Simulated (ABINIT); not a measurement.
# Ir (Fm-3m) in ABINIT: a series of runs, part 2 of 2

ABINIT 10.8.3 (patched build).

## 3. Equation of state, PBE

Contents of run.abi:

```
# Datasets: one volume each
ndtset 7
getwfk -1
scalecart1 3*0.9795861087
scalecart2 3*0.9864848297
scalecart3 3*0.9932883884
scalecart4 3*1.0000000000
scalecart5 3*1.0066227096
scalecart6 3*1.0131594038
scalecart7 3*1.0196128224

# Pseudopotentials
pp_dirpath "./"
pseudos "Ir.upf"

# Structure
acell 2.7090675001 2.7090675001 2.7090675001 Angstrom
rprim
     0.0000000000     0.7071067812     0.7071067812
     0.7071067812     0.0000000000     0.7071067812
     0.7071067812     0.7071067812     0.0000000000
ntypat 1
znucl 77
natom 1
typat 1
xred
     0.0000000000     0.0000000000     0.0000000000

# Plane-wave basis
ecut 34.0

# k points
kptopt 1
ngkpt 12 12 12
nshiftk 1
shiftk 0.0 0.0 0.0

# Exchange and correlation
ixc 11

# Bands and occupations
nband 13
occopt 3
tsmear 0.00183747

# SCF cycle
nstep 100
tolvrs 1.0e-10

# Output
iomode 3
prtwf 1
prtden 0
prteig 0
prtebands 0
enunit 1
```

Potentials or basis: PseudoDojo NC SR PBE v0.4.1 standard.

Command:

```console
$ abinit run.abi > log 2>&1
```

run.abo:

```text
.Version 10.8.3 of ABINIT
 DATASET    1 : space group Fm -3 m (#225); Bravais cF (face-center cubic)
================================================================================
 Values of the parameters that define the memory need for DATASET  1.
     intxc =       0    ionmov =       0      iscf =       7    lmnmax =       8
     lnmax =       8     mgfft =      30  mpssoang =       4    mqgrid =    3001
     natom =       1  nloc_mem =       1    nspden =       1   nspinor =       1
    nsppol =       1      nsym =      48    n1xccc =    2501    ntypat =       1
    occopt =       3   xclevel =       2
       mpw =         872          nfft =       27000          nkpt =          72
================================================================================
================================================================================
[... 61 lines left out ...]
 DATASET    7 : space group Fm -3 m (#225); Bravais cF (face-center cubic)
================================================================================
 Values of the parameters that define the memory need for DATASET  7.
     intxc =       0    ionmov =       0      iscf =       7    lmnmax =       8
     lnmax =       8     mgfft =      30  mpssoang =       4    mqgrid =    3001
     natom =       1  nloc_mem =       1    nspden =       1   nspinor =       1
    nsppol =       1      nsym =      48    n1xccc =    2501    ntypat =       1
    occopt =       3   xclevel =       2
       mpw =         964          nfft =       27000          nkpt =          72
================================================================================
================================================================================

--------------------------------------------------------------------------------
------------- Echo of variables that govern the present computation ------------
--------------------------------------------------------------------------------
 -outvars: echo values of preprocessed input variables --------
            acell      5.1193956318E+00  5.1193956318E+00  5.1193956318E+00 Bohr
              amu      1.92220000E+02
             ecut      3.40000000E+01 Hartree
           enunit           1
           getwfk          -1
                       outvar_i_n : Printing only first  50 k-points.
              ixc          11
           jdtset        1    2    3    4    5    6    7
                       outvar_i_n : Printing only first  50 k-points.
         kptrlatt       12    0    0      0   12    0      0    0   12
          kptrlen1     6.01786662E+01
          kptrlen2     6.06024735E+01
          kptrlen3     6.10204348E+01
          kptrlen4     6.14327476E+01
          kptrlen5     6.18395988E+01
          kptrlen6     6.22411659E+01
          kptrlen7     6.26376172E+01
            natom           1
            nband          13
           ndtset           7
            ngfft          30      30      30
             nkpt          72
            nstep         100
             nsym          48
           ntypat           1
                       prtocc : prtvol=0, do not print more k-points.
           occopt           3
           prtden           0
        prtebands           0
           prteig           0
            rprim1     0.0000000000E+00  6.9267198023E-01  6.9267198023E-01
                       6.9267198023E-01  0.0000000000E+00  6.9267198023E-01
                       6.9267198023E-01  6.9267198023E-01  0.0000000000E+00
            rprim2     0.0000000000E+00  6.9755011263E-01  6.9755011263E-01
                       6.9755011263E-01  0.0000000000E+00  6.9755011263E-01
                       6.9755011263E-01  6.9755011263E-01  0.0000000000E+00
            rprim3     0.0000000000E+00  7.0236095512E-01  7.0236095512E-01
                       7.0236095512E-01  0.0000000000E+00  7.0236095512E-01
                       7.0236095512E-01  7.0236095512E-01  0.0000000000E+00
            rprim4     0.0000000000E+00  7.0710678120E-01  7.0710678120E-01
                       7.0710678120E-01  0.0000000000E+00  7.0710678120E-01
                       7.0710678120E-01  7.0710678120E-01  0.0000000000E+00
            rprim5     0.0000000000E+00  7.1178974407E-01  7.1178974407E-01
                       7.1178974407E-01  0.0000000000E+00  7.1178974407E-01
                       7.1178974407E-01  7.1178974407E-01  0.0000000000E+00
            rprim6     0.0000000000E+00  7.1641188486E-01  7.1641188486E-01
                       7.1641188486E-01  0.0000000000E+00  7.1641188486E-01
                       7.1641188486E-01  7.1641188486E-01  0.0000000000E+00
            rprim7     0.0000000000E+00  7.2097514092E-01  7.2097514092E-01
                       7.2097514092E-01  0.0000000000E+00  7.2097514092E-01
                       7.2097514092E-01  7.2097514092E-01  0.0000000000E+00
          spgroup         225
           tolvrs      1.00000000E-10
           tsmear      1.83747000E-03 Hartree
            typat      1
                       outvars : Printing only first  50 k-points.
            znucl       77.00000

================================================================================

 chkinp: Checking input parameters for consistency, jdtset=   1.

 chkinp: Checking input parameters for consistency, jdtset=   2.
[... 36 lines left out ...]
 getcut : COMMENT -
  Note that boxcut > 2.2 ; recall that boxcut=Gcut(box)/Gcut(sphere) = 2
  is sufficient for exact treatment of convolution.
  Such a large boxcut is a waste : you could raise ecut
  e.g. ecut=   44.248003 Hartrees makes boxcut=2

--- Pseudopotential description ------------------------------------------------
- pspini: atom type   1  psp file is ./Ir.upf
12 -101130 3 -1 1310                          pspcod,pspxc,lmax,lloc,mmax
     nproj     2     2     2     2

   4.70446538E+02                                ecore*ucvol(ha*bohr**3)
--------------------------------------------------------------------------------

================================================================================

--- !BeginCycle
iteration_state: {dtset: 1, }
solver: {iscf: 7, nstep: 100, nline: 4, wfoptalg: 0, }
tolerances: {tolvrs: 1.00E-10, }
...
[... 973 lines left out ...]
-Cartesian components of stress tensor (GPa)         [Pressure= -9.9757E+00 GPa]
- sigma(1 1)=  9.97566956E+00  sigma(3 2)=  0.00000000E+00
- sigma(2 2)=  9.97566956E+00  sigma(3 1)=  0.00000000E+00
- sigma(3 3)=  9.97566956E+00  sigma(2 1)=  0.00000000E+00

== END DATASET(S) ==============================================================
================================================================================

 -outvars: echo values of variables after computation  --------
            acell      5.1193956318E+00  5.1193956318E+00  5.1193956318E+00 Bohr
           etotal1    -1.1515527929E+02
           etotal2    -1.1515746329E+02
           etotal3    -1.1515898954E+02
           etotal4    -1.1515993127E+02
           etotal5    -1.1516035318E+02
           etotal6    -1.1516031309E+02
           etotal7    -1.1515986300E+02
            fcart1    -0.0000000000E+00 -0.0000000000E+00 -0.0000000000E+00
            fcart2    -0.0000000000E+00 -0.0000000000E+00 -0.0000000000E+00
            fcart3    -0.0000000000E+00 -0.0000000000E+00 -0.0000000000E+00
            fcart4    -0.0000000000E+00 -0.0000000000E+00 -0.0000000000E+00
            fcart5    -0.0000000000E+00 -0.0000000000E+00 -0.0000000000E+00
            fcart6    -0.0000000000E+00 -0.0000000000E+00 -0.0000000000E+00
            fcart7    -0.0000000000E+00 -0.0000000000E+00 -0.0000000000E+00
            rprim1     0.0000000000E+00  6.9267198023E-01  6.9267198023E-01
                       6.9267198023E-01  0.0000000000E+00  6.9267198023E-01
                       6.9267198023E-01  6.9267198023E-01  0.0000000000E+00
[... 17 lines left out ...]
                       7.2097514092E-01  7.2097514092E-01  0.0000000000E+00
           strten1    -1.3356932431E-03 -1.3356932431E-03 -1.3356932431E-03
                       0.0000000000E+00  0.0000000000E+00  0.0000000000E+00
           strten2    -9.6852147748E-04 -9.6852147748E-04 -9.6852147748E-04
                       0.0000000000E+00  0.0000000000E+00  0.0000000000E+00
           strten3    -6.4198807032E-04 -6.4198807032E-04 -6.4198807032E-04
                       0.0000000000E+00  0.0000000000E+00  0.0000000000E+00
           strten4    -3.5168425648E-04 -3.5168425648E-04 -3.5168425648E-04
                       0.0000000000E+00  0.0000000000E+00  0.0000000000E+00
           strten5    -9.3656327660E-05 -9.3656327660E-05 -9.3656327660E-05
                       0.0000000000E+00  0.0000000000E+00  0.0000000000E+00
           strten6     1.3559049163E-04  1.3559049163E-04  1.3559049163E-04
                       0.0000000000E+00  0.0000000000E+00  0.0000000000E+00
           strten7     3.3906611662E-04  3.3906611662E-04  3.3906611662E-04
                       0.0000000000E+00  0.0000000000E+00  0.0000000000E+00
 Calculation completed.
```

What came out:

| Property | Result |
| --- | --- |
| Equilibrium volume | 14.45 Å³/atom |
| Bulk modulus | 351 GPa |
| Pressure derivative of the bulk modulus | 5.0 |

Energy against volume, from the lowest point:
| volume (Å³/atom) | energy (meV/atom) |
| --- | --- |
| 13.215 | 138.07 |
| 13.496 | 78.64 |
| 13.778 | 37.11 |
| 14.059 | 11.48 |
| 14.340 | 0.00 |
| 14.621 | 1.09 |
| 14.902 | 13.34 |

Caveat: pressures at fixed basis lie under the slope of the energies.

## 4. Equation of state, BLYP

Changes to run.abi since step 3:

```diff
@@ -13,6 +13,6 @@
 pp_dirpath "./"
-pseudos "Ir.upf"
+pseudos "Ir.GGA_PBE-JTH.xml"
 
 # Structure
-acell 2.7090675001 2.7090675001 2.7090675001 Angstrom
+acell 5.1193956283 5.1193956283 5.1193956283
 rprim
@@ -29,3 +29,4 @@
 # Plane-wave basis
-ecut 34.0
+ecut 17.0
+pawecutdg 34.0
 
@@ -38,6 +39,6 @@
 # Exchange and correlation
-ixc 11
+ixc -106131
 
 # Bands and occupations
-nband 13
+nband 12
 occopt 3
@@ -47,3 +48,3 @@
 nstep 100
-tolvrs 1.0e-10
+tolvrs 1.0e-9
 
@@ -55,2 +56,2 @@
 prtebands 0
-enunit 1
+enunit 2
```

Potentials or basis: JTH PAW PBE v2.0.

Command:

```console
$ abinit run.abi > log 2>&1
```

run.abo:

```text
.Version 10.8.3 of ABINIT
 DATASET    1 : space group Fm -3 m (#225); Bravais cF (face-center cubic)
================================================================================
 Values of the parameters that define the memory need for DATASET  1.
     intxc =       0    ionmov =       0      iscf =      17    lmnmax =      18
     lnmax =       6     mgfft =      20  mpssoang =       3    mqgrid =    3001
     natom =       1  nloc_mem =       2    nspden =       1   nspinor =       1
    nsppol =       1      nsym =      48    n1xccc =       1    ntypat =       1
    occopt =       3   xclevel =       2
       mpw =         310          nfft =        8000          nkpt =          72
 PAW method is used; the additional fine FFT grid is defined by:
   mgfftf=        30    nfftf =     27000
================================================================================
================================================================================
[... 71 lines left out ...]
 DATASET    7 : space group Fm -3 m (#225); Bravais cF (face-center cubic)
[... 1407 lines left out ...]
            fcart6    -0.0000000000E+00 -0.0000000000E+00 -0.0000000000E+00
            fcart7    -0.0000000000E+00 -0.0000000000E+00 -0.0000000000E+00
            rprim1     0.0000000000E+00  6.9267198023E-01  6.9267198023E-01
                       6.9267198023E-01  0.0000000000E+00  6.9267198023E-01
                       6.9267198023E-01  6.9267198023E-01  0.0000000000E+00
[... 17 lines left out ...]
                       7.2097514092E-01  7.2097514092E-01  0.0000000000E+00
           strten1    -2.0471652841E-03 -2.0471652841E-03 -2.0471652841E-03
                       0.0000000000E+00  0.0000000000E+00  0.0000000000E+00
           strten2    -1.6510492736E-03 -1.6510492736E-03 -1.6510492736E-03
                       0.0000000000E+00  0.0000000000E+00  0.0000000000E+00
           strten3    -1.3006864651E-03 -1.3006864651E-03 -1.3006864651E-03
                       0.0000000000E+00  0.0000000000E+00  0.0000000000E+00
           strten4    -9.8858231877E-04 -9.8858231877E-04 -9.8858231877E-04
                       0.0000000000E+00  0.0000000000E+00  0.0000000000E+00
           strten5    -7.0860690607E-04 -7.0860690607E-04 -7.0860690607E-04
                       0.0000000000E+00  0.0000000000E+00  0.0000000000E+00
           strten6    -4.5649323320E-04 -4.5649323320E-04 -4.5649323320E-04
                       0.0000000000E+00  0.0000000000E+00  0.0000000000E+00
           strten7    -2.3592835734E-04 -2.3592835734E-04 -2.3592835734E-04
                       0.0000000000E+00  0.0000000000E+00  0.0000000000E+00
 Calculation completed.
```

What came out:

| Quantity | Value |
| --- | --- |
| Equilibrium volume | 15.24 Å³/atom (rough: see the caveat) |
| Bulk modulus | 296 GPa (rough) |

Energy against volume, from the lowest point:
| volume (Å³/atom) | energy (meV/atom) |
| --- | --- |
| 13.215 | 322.37 |
| 13.496 | 226.96 |
| 13.778 | 150.80 |
| 14.059 | 91.72 |
| 14.340 | 47.91 |
| 14.621 | 17.88 |
| 14.902 | 0.00 |

Caveat: pressures at fixed basis lie under the slope of the energies; the minimum lies near or beyond the end of the volumes run; the PAW data sets were made with another functional, which shifts forces and pressure a little; the atomic spheres overlap. The run has no spin-orbit coupling, so splittings on Ir are missing.

## 5. Summary

| level | potentials or basis | cutoff (eV) | fine-grid cutoff | V0 of scaled cells (Å³/atom) | B0 (GPa) |
| --- | --- | --- | --- | --- | --- |
| BLYP+D3 | JTH PAW PBE v2.0 | 463 | 925.187 eV | 14.33 | 350 |
| PBE | PseudoDojo NC SR PBE v0.4.1 standard | 925 | - | 14.45 | 351 |
| BLYP | JTH PAW PBE v2.0 | 463 | 925.187 eV | - | - |

Alike in all rows: task equation of state; no spin polarisation; cell as given; k mesh 12 × 12 × 12; smearing fermi-dirac 0.05 eV.

Caveats: pressures at fixed basis lie under the slope of the energies; the PAW data sets were made with another functional, which shifts forces and pressure a little (some runs); the atomic spheres overlap (some runs); the minimum lies near or beyond the end of the volumes run (some runs).

Absolute energies hang on the potentials; compare differences alone.
